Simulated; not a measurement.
Runs of the program on NbRu. Symmetry: P4/mmm, No. 123, tetragonal system. Conventional cell: a = 3.000 Å, b = 3.000 Å, c = 3.380 Å, α = 90.00°, β = 90.00°, γ = 90.00°. Around Ru (site symmetry 4/mmm) lie 8 Nb at 2.71 Å and 4 Ru at 3.00 Å. Around Nb (site symmetry 4/mmm) lie 8 Ru at 2.71 Å and 4 Nb at 3.00 Å.

```csv
task,level,potentials or basis,spin,k mesh,cutoff (eV),smearing,basis error allowed,pressure (GPa),V0 of scaled cells (Å³/atom),B0 (GPa)
band structure,PBEsol,"all-electron LAPW, scalar-relativistic",off,7 × 7 × 6,256,fermi-dirac 0.05 eV,0.001 eV/atom,4.6,-,-
band structure,LDA,"all-electron LAPW, scalar-relativistic",off,9 × 9 × 8,256,fermi-dirac 0.05 eV,0.001 eV/atom,(a),-,-
equation of state,PBEsol,"all-electron LAPW, scalar-relativistic",off,9 × 9 × 8,-,fermi-dirac 0.05 eV,0.0005 eV/atom,-,15.48,254
equation of state,LDA,"all-electron LAPW, scalar-relativistic",off,9 × 9 × 8,-,fermi-dirac 0.05 eV,0.001 eV/atom,-,(b),266
band structure,PBEsol,"all-electron LAPW, relativistic spinors","SOC, no magnetisation",7 × 7 × 6,257,fermi-dirac 0.05 eV,0.001 eV/atom,4.7,-,-
equation of state,PBEsol,"all-electron LAPW, scalar-relativistic",off,9 × 9 × 8,-,fermi-dirac 0.05 eV,0.001 eV/atom,-,15.48,254
band structure,PBEsol,"all-electron LAPW, inner shells corrected to Dirac's equation",off,9 × 9 × 8,256,fermi-dirac 0.05 eV,0.001 eV/atom,4.6,-,-
single point,LDA,"all-electron LAPW, scalar-relativistic",off,9 × 9 × 8,256,gaussian 0.02 eV,0.001 eV/atom,-0.5,-,-
```

Alike in all rows: cell as given.

Question: Fill in the values left out.

Answer: (a) -0.4; (b) 15.19.

Caveats: the cell was scaled at fixed shape and fractional positions, which overstates the stiffness of a crystal with free parameters, most of all of layers and chains (some runs); the k mesh is thin for a metal, which can move the energy by tens of meV per atom (some runs).

Not every run made on this cell is shown here.

Wall times with 2 atoms in the input: PBEsol band structure (2 runs), 6.7 to 28 s each; LDA single point, 22 s; PBEsol band structure with spin-orbit coupling, 57 s; LDA band structure, 64 s; PBEsol equation of state (2 runs), 2.6 to 3.3 min each; LDA equation of state, 3.2 min. They ran on one thread of various AMD EPYC, Arm Neoverse and Intel Xeon processors. This isn't a like-for-like benchmark. The hosts were shared with other jobs. The program was a development build.
